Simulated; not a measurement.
**Sensitivity of the gradients in Sr3ScB3O9 to the input**

Cell: an entry of the Crystallography Open Database (COD) whose atoms were relaxed with PBE, the cell held.

Space group R-3:H (No. 148); a = 12.1350, c = 9.1840 Å, γ = 120.00°.

| site | Wyckoff | site symmetry | x | y | z |
| --- | --- | --- | --- | --- | --- |
| Sr | 18f | 1 | 0.7070 | 0.8038 | 0.6419 |
| Sc7 | 3b | -3. | 0.0000 | 0.0000 | 0.5000 |
| Sc8 | 3a | -3. | 0.0000 | 0.0000 | 0.0000 |
| B | 18f | 1 | 0.1936 | 0.1370 | 0.7667 |
| O15 | 18f | 1 | 0.4889 | 0.7009 | 0.5277 |
| O21 | 18f | 1 | 0.6718 | 0.5984 | 0.5189 |
| O27 | 18f | 1 | 0.0528 | 0.1652 | 0.3807 |

One atom of each set is listed; the run and its k-mesh use a cell of 32 atoms with edges of 7.65, 7.65, 7.65 Å.

Reference run. All values are calculated (DFT, PBE, plane waves and PAW, scalar-relativistic, 420 eV cutoff, Γ-centred 3×3×3 k-points, Fermi–Dirac smearing 0.02 eV), not measured.

(1) The input is changed as follows: `basis.ecutwfc`: not typed → 600 eV. What happens to V_zz (10²¹ V/m²) and η?

## Answers

(1) 

```csv
site,V_zz reference,η reference,V_zz changed,η changed
Sr,-4.41,0.51,-4.41,0.51
Sc7,1.33,0.00,1.34,0.00
Sc8,-1.09,0.00,-1.09,0.00
B,2.56,0.17,2.57,0.17
O15,-5.83,0.76,-5.84,0.76
O21,-6.20,0.45,-6.21,0.45
O27,-5.58,0.80,-5.59,0.80
```

No V_zz moves by more than 0.02.

On the reference run: Without spin–orbit coupling (the program notes it for Sr) the gradients can shift by some per cent, and by up to a factor of two, as the program warns.

Run times: of two timed runs behind this (inputs of 32 atoms), the shorter took 20 s of wall time and the longer 41 s, on 4 threads of Arm Neoverse V1. Launch command: `dft run input.yaml --threads 4 --pin off --max-ram 8192MiB --backend cpu --events-out ev --progress --plain --runs-dir out`. The hosts were shared, so the times are rough. The program was a development build.
